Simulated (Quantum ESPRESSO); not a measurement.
# CrN (P-6m2) in Quantum ESPRESSO: further runs, part 2 of 3

Quantum ESPRESSO 7.5.

## (3) Relaxation of cell and atoms, PBEsol, collinear spin, ferromagnetic start, target pressure 10 GPa, at which the enthalpy is minimised

The input, pw.in:

```
&CONTROL
  calculation = 'vc-relax'
  prefix = 'pwscf'
  outdir = './tmp'
  pseudo_dir = './pseudo'
  tprnfor = .true.
  tstress = .true.
  disk_io = 'low'
  nstep = 40
  forc_conv_thr = 0.0004
  etot_conv_thr = 1d-05
/
&SYSTEM
  ibrav = 0
  A = 2.67178567
  nat = 2
  ntyp = 2
  ecutwfc = 52
  ecutrho = 414
  nbnd = 19
  occupations = 'smearing'
  smearing = 'fd'
  degauss = 0.00367493
  nspin = 2
  starting_magnetization(1) = 0.2143
  starting_magnetization(2) = 0
/
&ELECTRONS
  conv_thr = 4d-10
  electron_maxstep = 120
  mixing_beta = 0.3
/
&IONS
  ion_dynamics = 'bfgs'
/
&CELL
  cell_dynamics = 'bfgs'
  press = 100
  press_conv_thr = 0.3
/
ATOMIC_SPECIES
Cr    51.9961 cr_pbesol_v1.5.uspp.F.UPF
N     14.0070 n_pbesol_v1.2.uspp.F.UPF
CELL_PARAMETERS alat
   0.9999999990    0.0000000000    0.0000000000
  -0.4999999995    0.8660254029    0.0000000000
   0.0000000000    0.0000000000    0.9652507344
ATOMIC_POSITIONS alat
Cr     0.4999999995    0.2886751343    0.4826253672
N     -0.0000000001    0.5773502686    0.0000000000
K_POINTS automatic
11 11 10 0 0 0
```

Potentials or basis: GBRV 1.5 PBEsol.

On the command line:

```
$ OMP_NUM_THREADS=1 mpirun -n 2 pw.x -nk 2 -in pw.in > pw.out
```

pw.out:

```text
This program is part of the open-source Quantum ESPRESSO suite
     for quantum simulation of materials; please cite
[... 13 lines left out ...]
     --------------------
     sticks:   dense  smooth     PW     G-vecs:    dense   smooth      PW
     Sum         733     367    121                15379     5465    1021

     Using Slab Decomposition

     bravais-lattice index     =            0
     lattice parameter (alat)  =       5.0489  a.u.
     unit-cell volume          =     107.5901 (a.u.)^3
     number of atoms/cell      =            2
     number of atomic types    =            2
     number of electrons       =        19.00
     number of Kohn-Sham states=           19
     kinetic-energy cutoff     =      52.0000  Ry
     charge density cutoff     =     414.0000  Ry
     scf convergence threshold =      4.0E-10
     mixing beta               =       0.3000
     number of iterations used =            8  plain     mixing
     energy convergence thresh.=      1.0E-05
     force convergence thresh. =      4.0E-04
     press convergence thresh. =      3.0E-01
     Exchange-correlation= SLA  PW   PSX  PSC
                           (   1   4  10   8   0   0   0)
     nstep                     =           40

     celldm(1)=   5.048943  celldm(2)=   0.000000  celldm(3)=   0.000000
     celldm(4)=   0.000000  celldm(5)=   0.000000  celldm(6)=   0.000000

     crystal axes: (cart. coord. in units of alat)
               a(1) = (   1.000000   0.000000   0.000000 )
               a(2) = (  -0.500000   0.866025   0.000000 )
               a(3) = (   0.000000   0.000000   0.965251 )

     reciprocal axes: (cart. coord. in units 2 pi/alat)
               b(1) = (  1.000000  0.577350 -0.000000 )
               b(2) = (  0.000000  1.154701  0.000000 )
               b(3) = (  0.000000 -0.000000  1.036000 )

     PseudoPot. # 1 for Cr read from file:
     cr_pbesol_v1.5.uspp.F.UPF
     Pseudo is Ultrasoft + core correction, Zval = 14.0
     Generated by new atomic code, or converted to UPF format
     Using radial grid of  857 points,  6 beta functions with:
                l(1) =   0
                l(2) =   0
                l(3) =   1
                l(4) =   1
                l(5) =   2
                l(6) =   2
     Q(r) pseudized with  8 coefficients,  rinner =    0.950   0.950   0.950
                                                       0.950   0.950

     PseudoPot. # 2 for N  read from file:
     n_pbesol_v1.2.uspp.F.UPF
     Pseudo is Ultrasoft + core correction, Zval =  5.0
     Generated by new atomic code, or converted to UPF format
     Using radial grid of  729 points,  4 beta functions with:
                l(1) =   0
                l(2) =   0
                l(3) =   1
                l(4) =   1
     Q(r) pseudized with  8 coefficients,  rinner =    0.900   0.900   0.900

     atomic species   valence    mass     pseudopotential
     Cr               14.00    51.99610     Cr( 1.00)
     N                 5.00    14.00700     N ( 1.00)

     Starting magnetic structure
     atomic species   magnetization
     Cr              0.214
     N               0.000

     12 Sym. Ops. (no inversion) found

   Cartesian axes

     site n.     atom                  positions (alat units)
         1        Cr     tau(   1) = (   0.5000000   0.2886751   0.4826254  )
         2        N      tau(   2) = (  -0.0000000   0.5773503   0.0000000  )

     number of k points=    96  Fermi-Dirac smearing, width (Ry)=  0.0037
                       cart. coord. in units 2pi/alat
        k(    1) = (   0.0000000   0.0000000   0.0000000), wk =   0.0008264
        k(    2) = (   0.0000000   0.0000000   0.1036000), wk =   0.0016529
        k(    3) = (   0.0000000   0.0000000   0.2072000), wk =   0.0016529
        k(    4) = (   0.0000000   0.0000000   0.3108001), wk =   0.0016529
        k(    5) = (   0.0000000   0.0000000   0.4144001), wk =   0.0016529
        k(    6) = (   0.0000000   0.0000000  -0.5180001), wk =   0.0008264
[... 88 lines left out ...]
        k(   95) = (   0.2727273   0.5773503   0.4144001), wk =   0.0099174
        k(   96) = (   0.2727273   0.5773503  -0.5180001), wk =   0.0049587

     Dense  grid:    15379 G-vectors     FFT dimensions: (  36,  36,  32)

     Smooth grid:     5465 G-vectors     FFT dimensions: (  24,  24,  24)

     Check: negative core charge=   -0.000004
     Generating pointlists ...
     new r_m :   0.3104 (alat units)  1.5672 (a.u.) for type    1
     new r_m :   0.3104 (alat units)  1.5672 (a.u.) for type    2

     Initial potential from superposition of free atoms

     starting charge      18.0000, renormalised to      19.0000

     negative rho (up, down):  4.681E-04 3.014E-04
     Starting wfcs are   14 randomized atomic wfcs +    5 random wfcs

     Self-consistent Calculation

     iteration #  1     ecut=    52.00 Ry     beta= 0.30
     Davidson diagonalization with overlap
     ethr =  1.00E-02,  avg # of iterations =  5.0

     negative rho (up, down):  4.802E-04 4.631E-04

     total energy              =    -195.08466863 Ry
     estimated scf accuracy    <       2.14280654 Ry

     total magnetization       =     1.00 Bohr mag/cell
     absolute magnetization    =     1.08 Bohr mag/cell

     iteration #  2     ecut=    52.00 Ry     beta= 0.30
     Davidson diagonalization with overlap
     ethr =  1.00E-02,  avg # of iterations =  1.7

     negative rho (up, down):  3.772E-04 4.825E-04

     total energy              =    -195.48314153 Ry
     estimated scf accuracy    <       0.46172161 Ry

     total magnetization       =     0.97 Bohr mag/cell
     absolute magnetization    =     1.45 Bohr mag/cell

     iteration #  3     ecut=    52.00 Ry     beta= 0.30
     Davidson diagonalization with overlap
     ethr =  2.43E-03,  avg # of iterations =  1.0

     negative rho (up, down):  2.565E-04 9.538E-04
[... 71 lines left out ...]
     negative rho (up, down):  3.117E-04 4.817E-04

     total energy              =    -195.58926026 Ry
     estimated scf accuracy    <       0.00041309 Ry

     total magnetization       =     0.25 Bohr mag/cell
     absolute magnetization    =     0.34 Bohr mag/cell

     iteration # 10     ecut=    52.00 Ry     beta= 0.30
     Davidson diagonalization with overlap
     ethr =  2.17E-06,  avg # of iterations =  1.3

     negative rho (up, down):  3.814E-04 4.138E-04

     total energy              =    -195.58837346 Ry
     estimated scf accuracy    <       0.00070884 Ry

     total magnetization       =     0.25 Bohr mag/cell
     absolute magnetization    =     0.34 Bohr mag/cell

[... 43 further cycles ...]
     iteration #  3     ecut=    52.00 Ry     beta= 0.30
     Davidson diagonalization with overlap
     ethr =  2.02E-03,  avg # of iterations =  1.0

     negative rho (up, down):  4.155E-04 4.155E-04

     total energy              =    -195.57993967 Ry
     estimated scf accuracy    <       0.03140368 Ry

     total magnetization       =     0.00 Bohr mag/cell
     absolute magnetization    =     0.00 Bohr mag/cell

     iteration #  4     ecut=    52.00 Ry     beta= 0.30
     Davidson diagonalization with overlap
     ethr =  1.65E-04,  avg # of iterations =  2.1

     negative rho (up, down):  3.949E-04 3.949E-04

     total energy              =    -195.58474040 Ry
     estimated scf accuracy    <       0.01612794 Ry

     total magnetization       =     0.00 Bohr mag/cell
     absolute magnetization    =     0.00 Bohr mag/cell

     iteration #  5     ecut=    52.00 Ry     beta= 0.30
     Davidson diagonalization with overlap
     ethr =  8.49E-05,  avg # of iterations =  1.4

     negative rho (up, down):  3.849E-04 3.849E-04

     total energy              =    -195.58815589 Ry
     estimated scf accuracy    <       0.00728280 Ry
[... 61 lines left out ...]
     total magnetization       =     0.00 Bohr mag/cell
     absolute magnetization    =     0.00 Bohr mag/cell

     iteration # 11     ecut=    52.00 Ry     beta= 0.30
     Davidson diagonalization with overlap
     ethr =  2.26E-11,  avg # of iterations =  1.0

     negative rho (up, down):  3.832E-04 3.832E-04

     total energy              =    -195.58954459 Ry
     estimated scf accuracy    <          8.5E-11 Ry

     total magnetization       =     0.00 Bohr mag/cell
     absolute magnetization    =     0.00 Bohr mag/cell

     iteration # 12     ecut=    52.00 Ry     beta= 0.30
     Davidson diagonalization with overlap
     ethr =  4.46E-13,  avg # of iterations =  1.7

     negative rho (up, down):  3.832E-04 3.832E-04

     Magnetic moment per site  (integrated on atomic sphere of radius R)
     atom   1 (R=0.301)  charge= 10.9174  magn=  0.0000
     atom   2 (R=0.301)  charge=  4.2812  magn= -0.0000

     End of self-consistent calculation

     Number of k-points >= 100: set verbosity='high' to print the bands.

     the Fermi energy is    20.7137 ev

!    total energy              =    -195.58954460 Ry
     estimated scf accuracy    <          2.6E-12 Ry
     smearing contrib. (-TS)   =      -0.00079612 Ry
     internal energy E=F+TS    =    -195.58874847 Ry

     The total energy is F=E-TS. E is the sum of the following terms:
     one-electron contribution =     -50.14997768 Ry
     hartree contribution      =      38.40273879 Ry
     xc contribution           =     -27.72848511 Ry
     ewald contribution        =    -156.11302447 Ry

     total magnetization       =     0.00 Bohr mag/cell
     absolute magnetization    =     0.00 Bohr mag/cell

     convergence has been achieved in  12 iterations

     negative rho (up, down):  3.832E-04 3.832E-04

     Forces acting on atoms (cartesian axes, Ry/au):

     atom    1 type  1   force =    -0.00000000   -0.00000000   -0.00000000
     atom    2 type  2   force =     0.00000000    0.00000000    0.00000000

     Total force =     0.000000     Total SCF correction =     0.000000

     Computing stress (Cartesian axis) and pressure

     negative rho (up, down):  3.832E-04 3.832E-04
          total   stress  (Ry/bohr**3)                   (kbar)     P=       99.89
   0.00067853   0.00000000  -0.00000000           99.81        0.00       -0.00
   0.00000000   0.00067853   0.00000000            0.00       99.81        0.00
   0.00000000  -0.00000000   0.00067997            0.00       -0.00      100.03

=------------------------------------------------------------------------------=
   JOB DONE.
=------------------------------------------------------------------------------=
```

It took 2.1 min on 2 MPI ranks of Intel Xeon at 2.70GHz, shared host; peak memory 0.2 GiB.

Results:

```
Free energy                                            : -2661.1313 eV
Relaxed volume                                         : 7.61 Å³/atom
Relaxed cell                                           : a = 2.624 Å, b = 2.624 Å, c = 2.554 Å, α = 90.00°, β = 90.00°, γ = 120.00°
Space group after relaxing (to 0.05 Å)                 : P-6m2 (No. 187)
Energy change on relaxing (the enthalpy is what falls) : +1.3 meV/atom
Ionic steps                                            : 5
Pressure after relaxing                                : 10.0 GPa
Band gap on the k mesh                                 : none (metal or under the smearing width)
Net moment                                             : 0.00 μB per cell
Absolute moment                                        : 0.00 μB per cell
Valence electrons inside the program's atomic spheres  : Cr 10.92; N 4.28
```

The path:
| step | energy change (eV) | largest force (eV/Å) | pressure (GPa) | volume (Å³) |
| --- | --- | --- | --- | --- |
| 1 | 0.0000 | 0.0000 | -7.79 | 15.94 |
| 2 | 0.0926 | 0.0000 | 32.43 | 14.54 |
| 3 | 0.0020 | 0.0000 | 9.63 | 15.25 |
| 4 | 0.0031 | 0.0000 | 10.03 | 15.22 |
| 5 | 0.0027 | 0.0000 | 9.99 | 15.23 |

Final structure:
```yaml
crystal:
  lattice:
    - [2.62383, 0.00000, 0.00000]
    - [-1.31191, 2.27230, 0.00000]
    - [0.00000, 0.00000, 2.55364]
  atoms:
    - { symbol: Cr, position: [0.66667, 0.33333, 0.50000] }
    - { symbol: N, position: [0.33333, 0.66667, 0.00000] }
```

Caveat: the starting moments collapsed, and a magnetic state may lie lower.

(Continued in part 3 of 3.)
